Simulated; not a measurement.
**NaNO2 at several levels of theory**

One geometry, relaxed with PBE, and single points on it; plane waves with PAW potentials, scalar-relativistic unless the row names spin-orbit coupling. No spin polarisation. Meshes are on the primitive cell of 4 atoms. Gaps are the least over mesh and band path; pressure is positive in compression. Smearing is Gaussian, 0.02 eV.

```
Na N O
1.0
    -1.82936    2.73741    2.80789
     1.82936   -2.73741    2.80789
     1.82936    2.73741   -2.80789
Na N O
1 1 2
Direct
  0.57421 0.57421 0.00000
  0.11202 0.11202 0.00000
  0.18438 0.98988 0.19450
  0.79539 0.98988 0.80550
```

| level | cutoff (eV) | k mesh | gap (eV) | pressure (GPa) | rough cost with bands (core-min) |
| --- | --- | --- | --- | --- | --- |
| PBE | 420 | 8×8×8 | 2.50 | 0.0 | 2 |

Q: What do r2SCAN, PBEsol give on the same cell?

A:
```json
{"level": "r2SCAN", "cutoff (eV)": "500", "k mesh": "8×8×8", "gap (eV)": "2.90", "pressure (GPa)": "-3.1", "rough cost with bands (core-min)": "2.8"}
{"level": "PBEsol", "cutoff (eV)": "420", "k mesh": "8×8×8", "gap (eV)": "2.47", "pressure (GPa)": "-2.2", "rough cost with bands (core-min)": "2.2"}
```

Hardware for the timed runs behind this: one thread of Intel Xeon Platinum 8259CL (Skylake/Cascade Lake). The hosts were shared with other jobs. The program was a development build.
